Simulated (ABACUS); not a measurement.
# AlP under changes of volume

One of the cells (20.246 Å³/atom); the others are scaled copies at fixed shape and fractional positions:

```
P Al
1.0
     0.00000    2.72550    2.72550
     2.72550    0.00000    2.72550
     2.72550    2.72550    0.00000
P Al
1 1
Direct
  0.75000 0.75000 0.75000
  0.00000 0.00000 0.00000
```

- Program: ABACUS 3.10.1
- Functional: PBE
- Potentials or basis: PseudoDojo NC SR 0.4.1 PBE standard
- Cutoff: 1361 eV
- Density cutoff: 5442 eV
- Basis: DZP LCAO (the cutoffs set its grid)
- k mesh: 8 × 8 × 8
- Occupations: fermi-dirac, width 0.05 eV
- Spin: no spin polarisation

| volume (Å³/atom) | energy over the lowest point (meV/atom) | pressure (GPa) | gap on the mesh (eV) |
| --- | --- | --- | --- |
| 19.031 | 63.30 | 10.7 | 1.44 |
| 19.436 | ? | ? | ? |
| 19.841 | 21.91 | 5.9 | 1.54 |
| 20.246 | 9.77 | 3.8 | 1.58 |
| 20.651 | 2.62 | 1.9 | 1.62 |
| 21.056 | 0.00 | 0.2 | 1.66 |
| 21.461 | 1.47 | -1.3 | 1.69 |

Problem. What does the run at 19.436 Å³/atom give?

Solution. Energy over the lowest point 39.56 meV/atom; pressure 8.1 GPa; gap on the mesh 1.49 eV.

Worked out: A Birch-Murnaghan fit of order 3 (a polynomial in V^(-2/3)) to the other rows has its minimum at 21.11 Å³/atom with B0 = V·E''(V) = 83 GPa and B' = 4.1. It gives 39.56 meV/atom at 19.436 Å³/atom, against the run's 39.56, and -dE/dV = 8.1 GPa, against 8.1. A straight line through the other rows of the gap, of slope 2.09 eV per unit of ln V, gives 1.49 eV, against the run's 1.49.

Energies are extrapolated to zero smearing.

Caveats: the atomic orbitals were generated for these runs and aren't a published set; the basis of atomic orbitals isn't converged, which shifts pressures, moduli and gaps.

A mesh can miss the band edges.

Cost: 7 timed runs behind this (PBE equation of state; inputs of 2 atoms) took 3.8 to 4.3 s of wall time each (median 4 s), on 4 MPI ranks of AMD EPYC 7B13 (Zen 3). Launch command: `OMP_NUM_THREADS=1 mpirun -np 4 abacus > log`. The hosts were shared with other jobs, which can slow a run.
